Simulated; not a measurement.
input.yaml

```yaml
crystal:
  lattice:
    - [4.6799645425, 0.0, 0.0]
    - [0.0, 7.7005936423, 0.0]
    - [0.0, 0.0, 24.404127149]
  atoms:
    - { symbol: In, position: [2.259e-06, 0.5121182842, 0.3483017421] }
    - { symbol: Sb, position: [0.0001387011, 0.1378817158, 0.3483168477] }
    - { symbol: In, position: [0.5001491431, 0.0121182842, 0.4036733326] }
    - { symbol: Sb, position: [0.500012701, 0.6378817158, 0.4036582271] }
    - { symbol: In, position: [0.5000921569, 0.512741242, 0.5182806623] }
    - { symbol: Sb, position: [0.5001149277, 0.1334843168, 0.5170838036] }
    - { symbol: Sb, position: [9.15329e-05, 0.602434869, 0.5804895244] }
    - { symbol: In, position: [0.0001154588, -0.0504659289, 0.5470353095] }
    - { symbol: K, position: [9.15329e-05, 0.602434869, 0.7206297547] }
basis:
  ecutwfc: 420
kpoints:
  mp_grid: { grid: [6, 4, 1] }
hamiltonian:
  xc: pbe
scf:
  occupations: { method: gaussian, width: 0.1 }
output:
  forces: true
  eigenvalues: true
  write_density: true
  write_potential: true
  elf: true
  volumetric_format: npy
relax:
  adjacent_minimum: "off"
  f_tol: 0.03
  max_steps: 70
  constraints: [{ sites: [0, 1, 2, 3] }]
efield:
  axis: 3
  dipole_correction: true
  ramp_width: 0.04
```

Command:
```bash
dft run input.yaml --threads 2 --pin off --max-ram 5120MiB --backend cpu --events-out ev --progress --plain --runs-dir out
```

Theory: DFT PBE, scalar-relativistic, plane waves, PAW.

Part of what the program printed, abridged:

```
Pseudopotentials: kind: paw
Pseudopotential: In, paw, valence charge 13, recommended cutoff 420 eV (normal)
Pseudopotential: Sb, paw, valence charge 15, recommended cutoff 420 eV (normal)
Pseudopotential: K, paw, valence charge 9, recommended cutoff 420 eV (normal)
Functional definition: PBE
Crystal: 9 atoms, lattice volume = 879.488 Å³
Basis set: ecut = 420 eV, 17159 PW (Γ), exchange–correlation on 64×108×360 points (8 copies of the dense FFT grid, shifted against one another)
Bands: 73, of which v1, the nominal top of the filled ones, is band 61 counted from 1 (60 counted from 0)
Symmetry: 1 space group operations
Space group: P1 (ITA 1), of the structure as read, at distance tolerance 9.6e-5 Å
k-points: 14 of 24 (time reversal used)
Initial density: superposition of atomic densities (neutral atoms: chi_scale 0, normalization atom), corrected by the library's trained network
Initial wavefunctions: pseudopotential atomic-orbital guess
Functional: x = pbe(κ = 0.804, μ = 0.21951497), c = pbe(β = 0.06672455)
SCF iter   1: F=—  HF=-49866.502040 eV  |F-HF|=—  |Δ(HF+E_count)|=         —  Δρ=3.01e-3  dr2=3.73e0  ethr=1.77e-3  p=0.646 e·Å  D=1.33e-1 V/Å  ΔV_dip=-3.24 eV  dr2_dipole=3.11e0  V_vac-E_F(+/−)=1.47/4.71 eV  ⟨swp⟩=10.3  Hψ=4452  notcnv=0
efield: sawtooth ramp at fractional position 0.0145 (placed from the atoms, in the widest stretch of the axis that holds none; the zero of the levels goes with the place), width 0.0400; the density the first Hamiltonian is built on has a dipole p = 0.646 e·Å; the dipole correction subtracts the counter field D = 1.33e-1 V/Å, which shifts the + side's vacuum level by -3.24 eV against the − side's; the planar-averaged density in the ramp window peaks in size at 1.7e-5 e/Å³
SCF iter   2: F=—  HF=-49866.232859 eV  |F-HF|=—  |Δ(HF+E_count)|=   2.69e-1  Δρ=2.74e-3  dr2=7.99e-1  ethr=1.77e-3  p=0.481 e·Å  D=9.90e-2 V/Å  ΔV_dip=-2.42 eV  dr2_dipole=4.71e-1  V_vac-E_F(+/−)=1.96/4.37 eV  ⟨swp⟩=2.9  Hψ=1297  notcnv=0  defer=91
SCF iter   3: F=—  HF=-49866.156325 eV  |F-HF|=—  |Δ(HF+E_count)|=   7.65e-2  Δρ=2.24e-3  dr2=1.46e-1  ethr=6.60e-4  p=0.382 e·Å  D=7.86e-2 V/Å  ΔV_dip=-1.92 eV  dr2_dipole=3.76e-2  V_vac-E_F(+/−)=2.27/4.19 eV  ⟨swp⟩=2.9  Hψ=1386  notcnv=0  defer=85
SCF iter   4: F=—  HF=-49866.138520 eV  |F-HF|=—  |Δ(HF+E_count)|=   1.78e-2  Δρ=1.02e-3  dr2=4.70e-2  ethr=1.21e-4  p=0.388 e·Å  D=7.99e-2 V/Å  ΔV_dip=-1.95 eV  dr2_dipole=9.31e-3  V_vac-E_F(+/−)=2.28/4.23 eV  ⟨swp⟩=2.3  Hψ=1839  notcnv=0  defer=79
SCF iter   5: F=—  HF=-49866.136099 eV  |F-HF|=—  |Δ(HF+E_count)|=   2.42e-3  Δρ=5.67e-4  dr2=4.37e-2  ethr=3.88e-5  p=0.393 e·Å  D=8.09e-2 V/Å  ΔV_dip=-1.97 eV  dr2_dipole=2.04e-2  V_vac-E_F(+/−)=2.28/4.26 eV  ⟨swp⟩=2.0  Hψ=1450  notcnv=0  defer=79
SCF iter   6: F=—  HF=-49866.133411 eV  |F-HF|=—  |Δ(HF+E_count)|=   2.69e-3  Δρ=3.88e-4  dr2=8.37e-3  ethr=3.61e-5  p=0.379 e·Å  D=7.80e-2 V/Å  ΔV_dip=-1.90 eV  dr2_dipole=2.65e-3  V_vac-E_F(+/−)=2.34/4.25 eV  ⟨swp⟩=1.1  Hψ=945  notcnv=0  defer=79
SCF iter   7: F=—  HF=-49866.132951 eV  |F-HF|=—  |Δ(HF+E_count)|=   4.60e-4  Δρ=1.89e-4  dr2=2.23e-3  ethr=6.92e-6  p=0.377 e·Å  D=7.76e-2 V/Å  ΔV_dip=-1.89 eV  dr2_dipole=8.50e-4  V_vac-E_F(+/−)=2.36/4.26 eV  ⟨swp⟩=1.9  Hψ=1063  notcnv=0  defer=72
SCF iter   8: F=—  HF=-49866.132778 eV  |F-HF|=—  |Δ(HF+E_count)|=   1.74e-4  Δρ=4.38e-5  dr2=1.34e-4  ethr=1.85e-6  p=0.377 e·Å  D=7.75e-2 V/Å  ΔV_dip=-1.89 eV  dr2_dipole=4.90e-5  V_vac-E_F(+/−)=2.38/4.27 eV  ⟨swp⟩=2.0  Hψ=1050  notcnv=0  defer=72
SCF iter   9: F=—  HF=-49866.132776 eV  |F-HF|=—  |Δ(HF+E_count)|=   1.47e-6  Δρ=2.51e-5  dr2=6.67e-5  ethr=1.11e-7  p=0.375 e·Å  D=7.72e-2 V/Å  ΔV_dip=-1.88 eV  dr2_dipole=4.55e-5  V_vac-E_F(+/−)=2.38/4.27 eV  ⟨swp⟩=2.0  Hψ=1125  notcnv=0  defer=72
SCF iter  10: F=-49866.132752 eV  HF=-49866.132776 eV  |F-HF|=2.44e-5  |Δ(HF+E_count)|=   2.32e-7  Δρ=1.47e-5  dr2=1.75e-5  ethr=1.86e-8  p=0.375 e·Å  D=7.72e-2 V/Å  ΔV_dip=-1.88 eV  dr2_dipole=1.12e-5  V_vac-E_F(+/−)=2.38/4.27 eV  ⟨swp⟩=23.2  Hψ=10211  notcnv=0
WARN: efield: at this solve's end the planar-averaged density reaches 1.02e-5 e/Å³ inside the ramp window [0.9735, 0.0954] (bound 1e-5 e/Å³); the window's nearer edge stands 6.17 Å from this solve's nearest atom along the axis. Its work functions, free energy, forces, stress, dipole, levels and responses can be off, and this figure does not tell by how much. A short vacuum, a low `basis.ecutwfc` or `basis.ecutrho_ratio` and negative occupations (`scf.occupations.method`) can put density there. See the manual's quickstart, § The vacuum guard
SCF 1 converged in 10 iterations: F = -49866.132752 eV  dr2 = 1.75e-5
relax step   1: F+E_penalty+E_count = -49866.13275206 eV  Δ(F+E_penalty+E_count) = +0.000e0 eV  max|allowed force component| = 2.248e-1 eV/Å  Δτ_max = 0.0000 Å  (10 SCF iters, dr2 threshold 2.25e-5 eV, accepted)
Initial density: handed on by an earlier stage of this run
Initial wavefunctions: those handed on with the density
SCF iter   1: F=—  HF=-49866.139768 eV  |F-HF|=—  |Δ(HF+E_count)|=         —  Δρ=1.31e-3  dr2=1.90e-2  ethr=1.44e-5  p=0.375 e·Å  D=7.72e-2 V/Å  ΔV_dip=-1.88 eV  dr2_dipole=6.49e-4  V_vac-E_F(+/−)=2.38/4.27 eV  ⟨swp⟩=1.9  Hψ=3319  notcnv=0  defer=66
efield: sawtooth ramp at fractional position 0.0145 (handed on by an earlier solve), width 0.0400; the density the first Hamiltonian is built on has a dipole p = 0.375 e·Å; the dipole correction subtracts the counter field D = 7.72e-2 V/Å, which shifts the + side's vacuum level by -1.88 eV against the − side's; the planar-averaged density in the ramp window peaks in size at 1.0e-5 e/Å³
SCF iter   2: F=—  HF=-49866.138516 eV  |F-HF|=—  |Δ(HF+E_count)|=   1.25e-3  Δρ=5.94e-4  dr2=1.00e-2  ethr=1.44e-5  p=0.372 e·Å  D=7.66e-2 V/Å  ΔV_dip=-1.87 eV  dr2_dipole=3.06e-3  V_vac-E_F(+/−)=2.38/4.25 eV  ⟨swp⟩=2.6  Hψ=1788  notcnv=0  defer=66
SCF iter   3: F=—  HF=-49866.137025 eV  |F-HF|=—  |Δ(HF+E_count)|=   1.49e-3  Δρ=2.32e-4  dr2=1.29e-3  ethr=8.29e-6  p=0.374 e·Å  D=7.69e-2 V/Å  ΔV_dip=-1.88 eV  dr2_dipole=2.33e-7  V_vac-E_F(+/−)=2.38/4.25 eV  ⟨swp⟩=2.0  Hψ=1786  notcnv=0  defer=66
SCF iter   4: F=—  HF=-49866.136975 eV  |F-HF|=—  |Δ(HF+E_count)|=   5.04e-5  Δρ=5.25e-5  dr2=1.43e-4  ethr=1.07e-6  p=0.374 e·Å  D=7.69e-2 V/Å  ΔV_dip=-1.88 eV  dr2_dipole=4.23e-5  V_vac-E_F(+/−)=2.37/4.25 eV  ⟨swp⟩=2.0  Hψ=1828  notcnv=0  defer=66
SCF iter   5: F=—  HF=-49866.136976 eV  |F-HF|=—  |Δ(HF+E_count)|=   1.94e-6  Δρ=3.21e-5  dr2=4.90e-5  ethr=1.18e-7  p=0.374 e·Å  D=7.69e-2 V/Å  ΔV_dip=-1.88 eV  dr2_dipole=2.64e-5  V_vac-E_F(+/−)=2.37/4.25 eV  ⟨swp⟩=2.0  Hψ=1774  notcnv=0  defer=66
SCF iter   6: F=—  HF=-49866.136974 eV  |F-HF|=—  |Δ(HF+E_count)|=   2.32e-6  Δρ=9.79e-6  dr2=6.10e-6  ethr=4.05e-8  p=0.374 e·Å  D=7.69e-2 V/Å  ΔV_dip=-1.88 eV  dr2_dipole=2.97e-6  V_vac-E_F(+/−)=2.37/4.25 eV  ⟨swp⟩=2.0  Hψ=1325  notcnv=0  defer=66
SCF iter   7: F=-49866.136974 eV  HF=-49866.136975 eV  |F-HF|=7.58e-7  |Δ(HF+E_count)|=   6.33e-7  Δρ=4.75e-6  dr2=1.11e-6  ethr=2.61e-9  p=0.374 e·Å  D=7.69e-2 V/Å  ΔV_dip=-1.88 eV  dr2_dipole=3.69e-7  V_vac-E_F(+/−)=2.37/4.25 eV  ⟨swp⟩=21.1  Hψ=9291  notcnv=0
WARN: efield: at this solve's end the planar-averaged density reaches 1.00e-5 e/Å³ inside the ramp window [0.9735, 0.0954] (bound 1e-5 e/Å³); the window's nearer edge stands 6.17 Å from this solve's nearest atom along the axis. Its work functions, free energy, forces, stress, dipole, levels and responses can be off, and this figure does not tell by how much. A short vacuum, a low `basis.ecutwfc` or `basis.ecutrho_ratio` and negative occupations (`scf.occupations.method`) can put density there. See the manual's quickstart, § The vacuum guard
SCF 2 converged in 7 iterations: F = -49866.136974 eV  dr2 = 1.11e-6
relax step   2: F+E_penalty+E_count = -49866.13697403 eV  Δ(F+E_penalty+E_count) = -4.222e-3 eV  max|allowed force component| = 1.880e-1 eV/Å  Δτ_max = 0.0840 Å  (7 SCF iters, dr2 threshold 3.16e-6 eV, accepted)
SCF iter   1: F=—  HF=-49866.143805 eV  |F-HF|=—  |Δ(HF+E_count)|=         —  Δρ=5.10e-4  dr2=3.82e-3  ethr=2.27e-5  p=0.374 e·Å  D=7.69e-2 V/Å  ΔV_dip=-1.88 eV  dr2_dipole=4.56e-4  V_vac-E_F(+/−)=2.37/4.25 eV  ⟨swp⟩=3.0  Hψ=2320  notcnv=0  defer=67
efield: sawtooth ramp at fractional position 0.0145 (handed on by an earlier solve), width 0.0400; the density the first Hamiltonian is built on has a dipole p = 0.374 e·Å; the dipole correction subtracts the counter field D = 7.69e-2 V/Å, which shifts the + side's vacuum level by -1.88 eV against the − side's; the planar-averaged density in the ramp window peaks in size at 1.0e-5 e/Å³
SCF iter   2: F=—  HF=-49866.143535 eV  |F-HF|=—  |Δ(HF+E_count)|=   2.70e-4  Δρ=2.33e-4  dr2=1.69e-3  ethr=3.16e-6  p=0.375 e·Å  D=7.72e-2 V/Å  ΔV_dip=-1.88 eV  dr2_dipole=5.56e-4  V_vac-E_F(+/−)=2.38/4.26 eV  ⟨swp⟩=2.0  Hψ=1973  notcnv=0  defer=67
SCF iter   3: F=—  HF=-49866.143506 eV  |F-HF|=—  |Δ(HF+E_count)|=   2.91e-5  Δρ=9.79e-5  dr2=2.44e-4  ethr=1.40e-6  p=0.374 e·Å  D=7.71e-2 V/Å  ΔV_dip=-1.88 eV  dr2_dipole=7.14e-9  V_vac-E_F(+/−)=2.38/4.26 eV  ⟨swp⟩=2.0  Hψ=1785  notcnv=0  defer=67
SCF iter   4: F=—  HF=-49866.143458 eV  |F-HF|=—  |Δ(HF+E_count)|=   4.75e-5  Δρ=2.11e-5  dr2=3.10e-5  ethr=2.02e-7  p=0.374 e·Å  D=7.70e-2 V/Å  ΔV_dip=-1.88 eV  dr2_dipole=1.16e-5  V_vac-E_F(+/−)=2.38/4.26 eV  ⟨swp⟩=2.0  Hψ=1787  notcnv=0  defer=67
SCF iter   5: F=—  HF=-49866.143458 eV  |F-HF|=—  |Δ(HF+E_count)|=   3.62e-7  Δρ=1.48e-5  dr2=1.01e-5  ethr=2.56e-8  p=0.374 e·Å  D=7.70e-2 V/Å  ΔV_dip=-1.88 eV  dr2_dipole=5.91e-6  V_vac-E_F(+/−)=2.38/4.26 eV  ⟨swp⟩=2.0  Hψ=1465  notcnv=0  defer=67
SCF iter   6: F=-49866.143457 eV  HF=-49866.143458 eV  |F-HF|=9.44e-7  |Δ(HF+E_count)|=   7.93e-7  Δρ=3.24e-6  dr2=8.23e-7  ethr=1.83e-9  p=0.374 e·Å  D=7.70e-2 V/Å  ΔV_dip=-1.88 eV  dr2_dipole=4.10e-7  V_vac-E_F(+/−)=2.38/4.26 eV  ⟨swp⟩=19.1  Hψ=8930  notcnv=0
WARN: efield: at this solve's end the planar-averaged density reaches 1.00e-5 e/Å³ inside the ramp window [0.9735, 0.0954] (bound 1e-5 e/Å³); the window's nearer edge stands 6.17 Å from this solve's nearest atom along the axis. Its work functions, free energy, forces, stress, dipole, levels and responses can be off, and this figure does not tell by how much. A short vacuum, a low `basis.ecutwfc` or `basis.ecutrho_ratio` and negative occupations (`scf.occupations.method`) can put density there. See the manual's quickstart, § The vacuum guard
SCF 3 converged in 6 iterations: F = -49866.143457 eV  dr2 = 8.23e-7
relax step   3: F+E_penalty+E_count = -49866.14345674 eV  Δ(F+E_penalty+E_count) = -6.483e-3 eV  max|allowed force component| = 1.381e-2 eV/Å  Δτ_max = 0.0333 Å  (6 SCF iters, dr2 threshold 2.21e-6 eV, accepted)
SCF iter   1: F=—  HF=-49866.143486 eV  |F-HF|=—  |Δ(HF+E_count)|=         —  Δρ=3.25e-6  dr2=8.19e-7  ethr=6.85e-10  p=0.374 e·Å  D=7.70e-2 V/Å  ΔV_dip=-1.88 eV  dr2_dipole=4.08e-7  V_vac-E_F(+/−)=2.38/4.26 eV  ⟨swp⟩=1.0  Hψ=2464  notcnv=0
efield: sawtooth ramp at fractional position 0.0145 (handed on by an earlier solve), width 0.0400; the density the first Hamiltonian is built on has a dipole p = 0.374 e·Å; the dipole correction subtracts the counter field D = 7.70e-2 V/Å, which shifts the + side's vacuum level by -1.88 eV against the − side's; the planar-averaged density in the ramp window peaks in size at 1.0e-5 e/Å³
SCF iter   2: F=—  HF=-49866.143458 eV  |F-HF|=—  |Δ(HF+E_count)|=   2.87e-5  Δρ=3.02e-6  dr2=2.61e-7  ethr=6.77e-10  p=0.374 e·Å  D=7.70e-2 V/Å  ΔV_dip=-1.88 eV  dr2_dipole=2.78e-8  V_vac-E_F(+/−)=2.38/4.26 eV  ⟨swp⟩=2.1  Hψ=1792  notcnv=0
SCF iter   3: F=—  HF=-49866.143458 eV  |F-HF|=—  |Δ(HF+E_count)|=   9.35e-9  Δρ=2.15e-6  dr2=2.26e-7  ethr=8.26e-11  p=0.374 e·Å  D=7.70e-2 V/Å  ΔV_dip=-1.88 eV  dr2_dipole=5.98e-8  V_vac-E_F(+/−)=2.38/4.26 eV  ⟨swp⟩=11.9  Hψ=7813  notcnv=0
SCF iter   4: F=-49866.143458 eV  HF=-49866.143458 eV  |F-HF|=5.97e-10  |Δ(HF+E_count)|=   1.35e-8  Δρ=4.41e-7  dr2=5.29e-9  ethr=8.26e-11  p=0.374 e·Å  D=7.70e-2 V/Å  ΔV_dip=-1.88 eV  dr2_dipole=1.06e-11  V_vac-E_F(+/−)=2.38/4.26 eV  ⟨swp⟩=8.9  Hψ=7011  notcnv=0
SCF 4 converged in 4 iterations: F = -49866.143458 eV  dr2 = 5.29e-9
relax step   4: F+E_penalty+E_count = -49866.14345777 eV  Δ(F+E_penalty+E_count) = -1.029e-6 eV  max|allowed force component| = 1.374e-2 eV/Å  Δτ_max = 0.0000 Å  (4 SCF iters, accepted)
WARN: The output density's exchange-correlation potential varies sharply where the density is thin. Do not read a vacuum level from v_tot or v_xc, or from such a field of the output density. On a cell that repeats whose density bears no net charge and no dipole along the vacuum's axis use v_es (v_loc + v_h of the components); under efield.dipole_correction with no amplitude use v_es + v_field, which holds any external_charges[].barrier, or the levels of the report's work_function block, which leave it out; under a non-zero efield.amplitude the vacuum is tilted and has no level; on a cell that repeats and bears such a dipole with no correction it is tilted too, and efield.dipole_correction wi ...
SCF converged after 4 iterations
Free energy (F): -49866.143458 eV
Harris-Foulkes:  -49866.143458 eV  (|F-HF|=5.97e-10)
Internal energy: -49866.108164 eV  (E = F + TS)
E sigma→0 (E₀):  -49866.125811 eV
Entropy (-TS):   -0.035294 eV (-3.922 meV/atom)
Fermi energy:    0.588891 eV
Dipole field:    D = 0.076972 V/Å  (p = 0.374112 e·Å, saw-weighted, corrected)
Work function:   Φ+ = 2.3800 eV   Φ− = 4.2587 eV
Levels:          The Fermi level and band energies are counted from a zero that moves with the ramp; work functions are not
--- Per-component energies (eV) ---
  E_band       = -1977.716936
  E_kinetic    = 2044.843484
  E_local      = -74113.427511  (includes V_loc(G=0)·N_el)
  E_nonlocal   = 2929.728410
  E_hartree    = 35653.321899
  E_xc         = -1544.669902
  E_vxc        = -939.231680  (∫ρ·V_xc dr)
  E_paw        = -35701.640549  (= ΣΔE_a)
  E_vpaw       = -3219.147823  (= ΣTr[D̂ρ^β])
  E_aug_tail   = 0.000094  (compensation charges beyond the density's cutoff)
  E_efield     = 0.014398  (sawtooth field / dipole correction)
  E_vefield    = 12.864374  (∫n·V_field dr)
  E_ewald      = 20865.721513
  E_smearing   = -0.035294  (= −TS)
--- Forces (eV/Å), atoms counted from 1 ---
  atom   1  In     0.00024850    -0.55052690     0.57017784
  atom   2  Sb    -0.00004409    -0.17997821    -0.32799390
  atom   3  In    -0.00017749     0.44144546    -0.06324739
  atom   4  Sb    -0.00001448     0.28640069    -0.17582638
  atom   5  In    -0.00000309     0.00533873     0.00427790
  atom   6  Sb    -0.00000063    -0.00437621    -0.00048214
  atom   7  Sb     0.00000012    -0.00240735    -0.01373739
  atom   8  In    -0.00000872    -0.00094358     0.00099550
  atom   9  K     -0.00000012     0.00504704     0.00575543
--- Band table (eV; the first three rows and the last of 14) ---
  k-point 0: bands = ["-32.0347", "-28.3974", "-28.3936", "-28.3553", "-28.3520", "-28.3433", "-28.3154", "-28.3037", "-28.2944", "-28.2863", "-28.2729", "-28.2721", "-28.2670", "-28.2444", "-28.2308", "-28.2212", "-27.7184", "-27.7164", "-27.6488", "-27.6101", "-27.6009", "-15.5386", "-15.5138", "-15.4784", "-14.6605", "-14.5774", "-14.5728", "-14.5487", "-14.5287", "-14.3631", "-14.3459", "-14.3220", "-14.2899", "-14.2823", "-14.2315", "-14.2191", "-14.1979", "-14.1447", "-14.1207", "-13.9553", "-13.9454", "-13.9187", "-13.8846", "-13.8665", "-9.8106", "-9.1435", "-8.7020", "-8.0658", "-5.1672", "-4.8753", "-3.6986", "-2.6009", "-1.8668", "-1.6338", "-1.0956", "-0.9441", "-0.6387", "-0.440 ...
  k-point 1: bands = ["-32.0347", "-28.3974", "-28.3936", "-28.3553", "-28.3520", "-28.3433", "-28.3154", "-28.3037", "-28.2944", "-28.2863", "-28.2729", "-28.2721", "-28.2670", "-28.2444", "-28.2308", "-28.2212", "-27.7184", "-27.7164", "-27.6488", "-27.6101", "-27.6009", "-15.5386", "-15.5138", "-15.4784", "-14.6606", "-14.5775", "-14.5727", "-14.5483", "-14.5282", "-14.3630", "-14.3459", "-14.3222", "-14.2899", "-14.2826", "-14.2315", "-14.2192", "-14.1977", "-14.1446", "-14.1205", "-13.9554", "-13.9456", "-13.9187", "-13.8846", "-13.8666", "-9.6935", "-9.0880", "-8.9017", "-8.2196", "-4.9265", "-4.5228", "-3.8498", "-2.6708", "-1.9826", "-1.5073", "-1.2829", "-0.8712", "-0.7174", "-0.627 ...
  k-point 2: bands = ["-32.0347", "-28.3974", "-28.3936", "-28.3553", "-28.3520", "-28.3433", "-28.3154", "-28.3037", "-28.2944", "-28.2863", "-28.2729", "-28.2721", "-28.2670", "-28.2444", "-28.2308", "-28.2212", "-27.7184", "-27.7164", "-27.6488", "-27.6101", "-27.6009", "-15.5386", "-15.5138", "-15.4784", "-14.6607", "-14.5775", "-14.5726", "-14.5480", "-14.5276", "-14.3630", "-14.3459", "-14.3225", "-14.2900", "-14.2829", "-14.2315", "-14.2192", "-14.1975", "-14.1446", "-14.1204", "-13.9555", "-13.9457", "-13.9187", "-13.8846", "-13.8667", "-9.3885", "-9.3532", "-8.9245", "-8.3996", "-4.6694", "-4.1425", "-3.6339", "-3.4247", "-1.6778", "-1.2360", "-1.2258", "-1.1108", "-1.0681", "-0.611 ...
  k-point 13: bands = ["-32.0334", "-28.3982", "-28.3923", "-28.3556", "-28.3518", "-28.3432", "-28.3150", "-28.3042", "-28.2942", "-28.2856", "-28.2725", "-28.2719", "-28.2673", "-28.2443", "-28.2313", "-28.2204", "-27.7189", "-27.7156", "-27.6487", "-27.6104", "-27.6003", "-15.5487", "-15.5353", "-15.4750", "-14.6425", "-14.5952", "-14.5688", "-14.5573", "-14.5246", "-14.3530", "-14.3495", "-14.3315", "-14.2888", "-14.2819", "-14.2416", "-14.2161", "-14.1874", "-14.1340", "-14.1315", "-13.9477", "-13.9458", "-13.9261", "-13.8737", "-13.8731", "-8.7289", "-8.6300", "-8.5707", "-7.8531", "-5.3353", "-5.2390", "-4.9250", "-4.7830", "-1.8798", "-1.7327", "-1.5994", "-1.4787", "-1.3185", "-1.14 ...
--- Relaxed structure (4 steps of the walk, 4 accepted, 0 SCFs on fresh bases) ---
  F+E_penalty+E_count = -49866.14345777 eV   max|allowed force component| = 1.374e-2 eV/Å
  atoms:
    - { symbol: In, position: [2.259e-6, 0.5121182842, 0.34830174] }
    - { symbol: Sb, position: [0.00013870, 0.13788171, 0.34831684] }
    - { symbol: In, position: [0.5001491431, 0.01211828, 0.40367333] }
    - { symbol: Sb, position: [0.50001270, 0.6378817158, 0.40365822] }
    - { symbol: In, position: [0.50008255, 0.51401050, 0.51610123] }
    - { symbol: Sb, position: [0.50010403, 0.13467290, 0.51855851] }
    - { symbol: Sb, position: [8.20072887e-5, 0.60346295, 0.57922150] }
    - { symbol: In, position: [0.00010353, -0.04527124, 0.54850830] }
    - { symbol: K, position: [8.31657357e-5, 0.60490943, 0.71947978] }
```

The relaxation met its thresholds.

The run took 3.2 min on 2 threads of Arm Neoverse V2, on a shared host, peak memory 1.4 GiB.